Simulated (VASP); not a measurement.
The system is CuPd (Skaergaardite).

```
Pd Cu
1.0
     2.98800    0.00000    0.00000
     0.00000    2.98800    0.00000
     0.00000    0.00000    2.98800
Pd Cu
1 1
Direct
  0.50000 0.50000 0.50000
  0.00000 0.00000 0.00000
```

| Quantity | Value |
| --- | --- |
| Program | VASP 6.6.1 |
| Task | relaxation of cell and atoms |
| Functional | PBE |
| Potentials or basis | VASP PAW PBE potentials, release 64 (Pd, Cu) |
| Cutoff | 600 eV |
| k mesh | 9 × 9 × 9 |
| Occupations | fermi-dirac, width 0.05 eV |
| Spin | no spin polarisation |

At the start: pressure 4.6 GPa; volume 13.34 Å³/atom.

Question: Where does the relaxation end?

Answer: Over 3 steps the energy falls by 5.1 meV/atom and the volume is 13.71 Å³/atom (+2.8 %); space group Pm-3m (No. 221, to 0.05 Å).

The path:
```csv
step,energy change (eV),largest force (eV/Å),pressure (GPa),volume (Å³)
1,0.0000,0.0000,4.57,26.68
2,-0.0011,0.0000,-3.81,28.17
3,-0.0103,0.0000,-0.05,27.43
```

Final structure:
```
Pd Cu
1.0
     3.01572    0.00000    0.00000
     0.00000    3.01572    0.00000
     0.00000    0.00000    3.01572
Pd Cu
1 1
Direct
  0.50000 0.50000 0.50000
  0.00000 0.00000 0.00000
```

The PBE cell relaxation behind this (2 atoms in its input) took 43 s of wall time on one MPI rank of Intel Xeon Platinum 8488C (Sapphire Rapids). The command was `mpirun -np 1 vasp_std > vasp.out`. The host was shared with other jobs, which can slow a run.
